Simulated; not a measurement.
Compressing KSr3: a fit and a missing row

KSr3, Pm-3m, a = 6.214 Å. The structure is a Materials Project entry; whether it is the stable form wasn't checked. The program: r2SCAN, PAW, 500 eV, Γ-centred 8×8×8 mesh on 4 atoms, Gaussian smearing 0.10 eV; no spin polarisation. Symmetry fixes shape and atoms, so the cell is only scaled; pressure is positive in compression.

| V (Å³/atom) | P (GPa) |
| --- | --- |
| 56.378 | 0.64 |
| 58.178 | ? |
| 59.977 | 0.01 |
| 61.776 | -0.26 |
| 63.575 | -0.49 |

Q: Take V0 = 59.977 Å³/atom, count pressures from its P0 = 0.01 GPa, fit the third-order Birch–Murnaghan form to the other rows, and predict the missing pressure.

A: With the Eulerian strain f = ½[(V0/V)^(2/3) − 1] and y = (P − P0)/[3f(1 + 2f)^(5/2)], the form is the line y = B0 + 1.5 B0 (B0′ − 4) f. Rows (f, y): 0.02106, 8.99; -0.00975, 9.70; -0.01905, 9.64. Means f = -0.002580, y = 9.4433; Σ(Δf)² = 0.0008815, ΣΔfΔy = -0.01580; the slope is their ratio. y = 9.397 − 17.92 f GPa, so B0 = 9.4 GPa and B0′ = 4 + 2 × (-17.92)/(3 × 9.397) = 2.73. At V = 58.178, f = 0.01026, y = 9.213 and P = 0.31 GPa. The run gave 0.30 GPa, so the fit is 0.01 GPa too high, a small miss on the scale of the series.

Wall times with 4 atoms in the input, where recorded: r2SCAN single point (4 runs), 25 to 26 s each; r2SCAN cell relaxation, 93 s. They ran on one thread (processor not recorded). Each time covers all that its run computed. The program was a development build.
